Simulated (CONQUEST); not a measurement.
Crystal: Al.

```
CELL_PARAMETERS angstrom
2.86351 0.00000 0.00000
0.00000 2.86351 0.00000
0.00000 0.00000 4.04961
ATOMIC_POSITIONS crystal
Al 0.00000 0.00000 0.00000
Al 0.50000 0.50000 0.50000
```

Program: CONQUEST 1.3. Alike in all runs: task single point; level PBE; no spin polarisation; cell as given; smearing fermi-dirac 0.05 eV.

**Question.** Order these runs on this cell by their pressure, lowest first.
A. potentials or basis PseudoDojo NC PBE, SZP, grid cutoff 120 Ha; k mesh 11 × 11 × 8
B. potentials or basis PseudoDojo NC PBE, SZ, grid cutoff 120 Ha; k mesh 9 × 9 × 7
C. potentials or basis PseudoDojo NC PBE, DZP, grid cutoff 120 Ha; k mesh 9 × 9 × 7

**Answer.** C (0.2 GPa), A (6.7 GPa), B (14.7 GPa).

Caveats: the basis of atomic orbitals isn't converged, which shifts pressures, moduli and gaps; the run breaks the cell's symmetry a little; the atomic basis is small (some runs); the box holds several primitive cells, so bands are folded and the points are those of the box's own zone (some runs).

Time and hardware: 3 timed runs behind this (PBE single point) needed 6.5 to 44 s of wall time each, on one thread of Intel Xeon Platinum 8375C (Ice Lake) or Intel Xeon Platinum 8488C (Sapphire Rapids). Launch command: `Conquest`. The hosts were shared with other jobs, which can slow a run.
